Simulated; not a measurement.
Crystal: ZrSe3.

```
CELL_PARAMETERS angstrom
5.41090 0.00000 0.00000
0.00000 3.74880 0.00000
-1.22942 0.00000 9.36363
ATOMIC_POSITIONS crystal
Zr 0.71500 0.75000 0.34400
Zr 0.28500 0.25000 0.65600
Se 0.11200 0.75000 0.83100
Se 0.88800 0.25000 0.16900
Se 0.54400 0.75000 0.82600
Se 0.45600 0.25000 0.17400
Se 0.23800 0.75000 0.44600
Se 0.76200 0.25000 0.55400
```

```yaml
Program: an electronic-structure code
Task: relaxation of cell and atoms
Functional: PBEsol
Dispersion: D3(BJ)
Potentials_or_basis: built-in PAW
Cutoff: "420 eV (not typed: the program's choice for these potentials)"
k_mesh: 5 × 7 × 3
Occupations: fermi-dirac, width 0.05 eV
Spin: no spin polarisation
```

At the start: volume 23.74 Å³/atom.

Q: How do energy, volume and symmetry change on relaxing?

A: It ends after 9 steps and the volume is 21.57 Å³/atom (-9.2 %); space group P2_1/m (No. 11, to 0.05 Å).

The path:
| step | energy change (eV) | largest force (eV/Å) | volume (Å³) |
| --- | --- | --- | --- |
| 1 | 0.0000 | 0.2748 | 189.94 |
| 2 | -0.0637 | 0.4794 | 166.22 |
| 3 | -0.1517 | 0.4305 | 171.27 |
| 4 | -0.1882 | 0.2168 | 169.80 |
| 5 | -0.2077 | 0.0881 | 172.07 |
| 6 | -0.2119 | 0.0271 | 172.36 |
| 7 | -0.2124 | 0.0160 | 172.52 |
| 8 | -0.2124 | 0.0036 | 172.54 |
| 9 | -0.2104 | 0.0034 | 172.54 |

Final structure:
```xyz
8
Lattice="5.2126 0.0000 0.0050 0.0000 3.6688 0.0000 -1.1757 0.0000 9.0209" Properties=species:S:1:pos:R:3 pbc="T T T"
Zr    3.3222    2.7516    3.0215
Zr    0.7147    0.9172    6.0043
Se   -0.4389    2.7516    7.6579
Se    4.4758    0.9172    1.3680
Se    1.9683    2.7516    7.5140
Se    2.0686    0.9172    1.5118
Se    0.7109    2.7516    4.0009
Se    3.3260    0.9172    5.0250
```

Caveat: the plane-wave basis is chosen anew once the cell has moved, so the energies of steps on either side of that aren't comparable; the PAW data sets come from PBE, with cores solved anew for the run's functional, which leaves a small shift of forces and pressure.

Timing: the PBEsol+D3(BJ) cell relaxation behind this (8 atoms in its input) took 69 s of wall time on 4 threads of Arm Neoverse V2, with a peak memory of 0.83 GiB. Command: `dft run input.yaml --threads 4 --pin off --max-ram 11264MiB --backend cpu --events-out ev --progress --plain --runs-dir out`. The host was shared with other jobs. The program was a development build.
